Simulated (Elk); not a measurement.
# Bands of MnSb

```
Mn Sb
1.0
     0.00000    2.79502    2.79502
     2.79502    0.00000    2.79502
     2.79502    2.79502    0.00000
Mn Sb
1 1
Direct
  0.00000 0.00000 0.00000
  0.50000 0.50000 0.50000
```

Atom numbers follow the list: Mn1, Sb2.

Structure from Materials Project entry mp-1009217 (possibly hypothetical), not relaxed further.

Runs of this kind can end on a higher state of the open shell or of the magnetic order, so this needn't be the ground state of the method.

Spin–orbit coupling is left out, though it moves levels of the heavy atoms by tenths of an eV or more.

The calculation used DFT, PBE, all-electron APW+lo, Dirac cores, scalar-relativistic bands (Elk 11.2.3 with local patches).

Settings: a Γ-centred 9×9×9 k mesh, Fermi–Dirac smearing of 0.0272 eV, R·Kmax = 8 on the mean sphere radius, lmax = 10, spin-polarised from start moments Mn1 up, ending with a cell moment of 3.84 μB; no run of a second program bears this one out, and levels, gaps and moments can depend on Elk's basis and start.

Points in fractions of the reciprocal vectors of this cell: Γ (0, 0, 0), X (0.5, 0, 0.5), U (0.625, 0.25, 0.625), K (0.375, 0.375, 0.75), L (0.5, 0.5, 0.5), W (0.5, 0.25, 0.75). The path joins them by straight lines in the order Γ–X–U–K–Γ–L–W–X; legs that retrace an earlier one aren't tabulated. Energies are in eV from the Fermi level.

(1) Is there a gap?

(2) List the levels between -14 and 8 eV at the symmetry points.

## Answers

(1) none: bands cross the Fermi level, a metal.

(2) 
Γ spin-up: -11.52, -3.07 (×3), -2.81 (×2), 1.30 (×3), 4.94
Γ spin-down: -11.42, 0.12 (×2), 0.24 (×3), 1.32 (×3), 5.72
X spin-up: -9.07, -4.67, -3.47, -2.63, -2.58 (×2), -1.74, -1.51 (×2), 0.90, 4.87
X spin-down: -8.99, -4.52, -1.37 (×2), -0.71, 0.42, 0.97, 1.18 (×2), 2.48, 6.12
U spin-up: -8.93, -4.40, -4.39, -3.31, -2.66, -2.65, -2.27, -1.78, -0.09, 2.72, 7.00
U spin-down: -8.90, -4.05, -3.68, -1.72, 0.24, 1.06, 1.07, 1.27, 1.51, 4.01, 7.60
K spin-up: -8.93, -4.40, -4.39, -3.31, -2.66, -2.65, -2.27, -1.78, -0.09, 2.72, 7.00
K spin-down: -8.90, -4.05, -3.68, -1.72, 0.24, 1.06, 1.07, 1.27, 1.51, 4.01, 7.60
L spin-up: -9.31, -6.05, -3.73 (×2), -2.69 (×2), -2.35, 2.73 (×2), 4.02, 4.84 (×2), 7.97
L spin-down: -9.36, -5.50, -1.85 (×2), 0.90 (×2), 1.11, 4.10, 4.11, 4.22, 5.57 (×2)
W spin-up: -8.85, -4.13 (×2), -3.93, -2.58, -2.16 (×2), -1.81, -1.81, 5.69, 6.49
W spin-down: -8.83, -3.58 (×2), -2.92, 0.66, 0.96 (×2), 1.18, 1.22, 6.68, 7.36

The Elk run behind this (2 atoms in its input) took 3.8 min on one thread (processor not recorded). The command was `OMP_NUM_THREADS=1 elk`.
